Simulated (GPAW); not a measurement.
Cs2InAgCl6:

```
CELL_PARAMETERS angstrom
0.00000 5.23450 5.23450
5.23450 0.00000 5.23450
5.23450 5.23450 0.00000
ATOMIC_POSITIONS crystal
Cs 0.75000 0.75000 0.75000
Cs 0.25000 0.25000 0.25000
In 0.00000 0.00000 0.00000
Ag 0.50000 0.50000 0.50000
Cl 0.76021 0.76021 0.23979
Cl 0.23979 0.23979 0.76021
Cl 0.76021 0.23979 0.76021
Cl 0.23979 0.76021 0.76021
Cl 0.23979 0.76021 0.23979
Cl 0.76021 0.23979 0.23979
```

* Program: GPAW 26.7.0
* Task: relaxation of cell and atoms
* Functional: PBEsol
* Potentials or basis: PAW data sets generated in the run's folder for this functional
* Cutoff: 600 eV
* Basis: pw
* k mesh: 4 × 4 × 4
* Occupations: fermi-dirac, width 0.05 eV
* Spin: no spin polarisation

At the start: pressure -0.4 GPa; volume 28.69 Å³/atom.

How do energy, volume and symmetry change on relaxing?

Over 8 steps the energy falls by 4.2 meV/atom and the volume is 27.93 Å³/atom (-2.6 %); space group Fm-3m (No. 225, to 0.05 Å).

Step by step:
```csv
step,energy change (eV),largest force (eV/Å),pressure (GPa),volume (Å³)
1,0.0000,0.2997,-0.36,286.85
2,-0.0072,0.2580,-0.42,286.77
3,-0.0306,0.0030,-0.71,286.08
4,-0.0313,0.0178,-0.71,285.87
5,-0.0348,0.0715,-0.61,284.27
6,-0.0382,0.0893,-0.41,282.24
7,-0.0409,0.0590,-0.12,279.94
8,-0.0417,0.0143,0.01,279.34
```

Final structure:
```
Cs In Ag Cl
1.0
     0.00000    5.18842    5.18842
     5.18842    0.00000    5.18842
     5.18842    5.18842    0.00000
Cs In Ag Cl
2 1 1 6
Direct
  0.75000 0.75000 0.75000
  0.25000 0.25000 0.25000
  0.00000 0.00000 0.00000
  0.50000 0.50000 0.50000
  0.75618 0.75618 0.24382
  0.24382 0.24382 0.75618
  0.75618 0.24382 0.75618
  0.24382 0.75618 0.75618
  0.24382 0.75618 0.24382
  0.75618 0.24382 0.24382
```

Caveat: the real-space grid changes only in steps as the cell moves.

The PBEsol cell relaxation behind this (10 atoms in its input) needed 18 min (wall time) on one thread of Arm Neoverse V1. The host was shared with other jobs.
